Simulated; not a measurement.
## Which start gave this state of NiTe?

System: NiTe, a measured crystal structure (space group P6_3/mmc); the cell holds 4 atoms. Source: COD entry 1537872, which need not be the ambient phase.

```yaml
crystal:
  lattice:
    - [3.96400, 0.00000, 0.00000]
    - [-1.98200, 3.43292, 0.00000]
    - [0.00000, 0.00000, 5.35100]
  atoms:
    - { symbol: Ni, position: [0.00000, 0.00000, 0.00000] }
    - { symbol: Ni, position: [0.00000, 0.00000, 0.50000] }
    - { symbol: Te, position: [0.33333, 0.66667, 0.25000] }
    - { symbol: Te, position: [0.66667, 0.33333, 0.75000] }
```

Site labels below count the atoms in this order, from 1.

All numbers below come from a development build ahead of 0.2.0, DFT, LDA+U, PAW, plane waves, scalar-relativistic.

```yaml
hubbard_term_dudarev_form: U − J = 5.8 eV on Ni d, on Löwdin-orthonormalised all-electron atomic orbitals
plane_wave_cutoff: 420 eV
k_point_mesh: 6×6×4 (Γ-centred)
occupations: Gaussian smearing, 0.02 eV
valence_electrons: 68
```

Site moments are integrals over atomic spheres and don't add up to the total.

A small moment in a metal is sensitive to the mesh and the smearing. A static U favours moments and orbital order; the result depends on U and need not be the measured state.

The mesh is too coarse to rank close states of a metal with certainty: differences of some tens of meV/atom may change, at times in sign.

Plain SCF: the run stops at the first self-consistent solution.

One run gave this history:

```tsv
iteration	Harris–Foulkes energy + 25201 (eV)	largest residual (eV)	M (μB)	absolute moment (μB)
1	0.7598	2.99e+01	0.44	0.51
2	3.8417	2.52e+00	0.75	1.01
3	4.0853	3.38e+00	0.69	0.87
4	4.3668	2.28e+00	0.75	1.17
5	4.1639	1.53e+00	0.72	1.06
6	4.0342	9.08e-01	0.69	1.01
8	3.5656	3.58e+00	0.58	0.99
10	3.8380	2.89e-02	0.49	0.78
12	3.8343	2.88e-03	0.49	0.69
13	3.8329	4.76e-03	0.49	0.62
15	3.8325	3.79e-04	0.52	0.55
17	3.8317	1.25e-04	0.57	0.57
19	3.8316	3.43e-05	0.57	0.57
20	3.8316	2.09e-06	0.57	0.57
22	3.8316	4.42e-07	0.57	0.57
24	3.8316	7.66e-10	0.57	0.57
```

It ended magnetic with very unequal moments on like atoms, site moments Ni1 0.34, Ni2 0.06 μB, total 0.57 μB per cell, no gap on the k-mesh.

**Question.** These set-ups ended in different states. Which one gave the run above?
A. opposed moments +-, plain SCF [Ni1 2.00, Ni2 -2.00 μB]
B. parallel moments scaled by 0.2, plain SCF [Ni1 0.40, Ni2 0.40 μB]
C. a moment on one site alone, plain SCF [Ni1 2.00 μB]

**Answer.** C. The others ended as follows, with energies against this run: “opposed moments +-, plain SCF” ferrimagnetic, +3.1 meV/atom; “parallel moments scaled by 0.2, plain SCF” ferromagnetic, +0.4 meV/atom.

Time and hardware: 3 timed runs behind this (inputs of 4 atoms) took 9 to 72 s of wall time each, on 2 threads (processor not recorded).
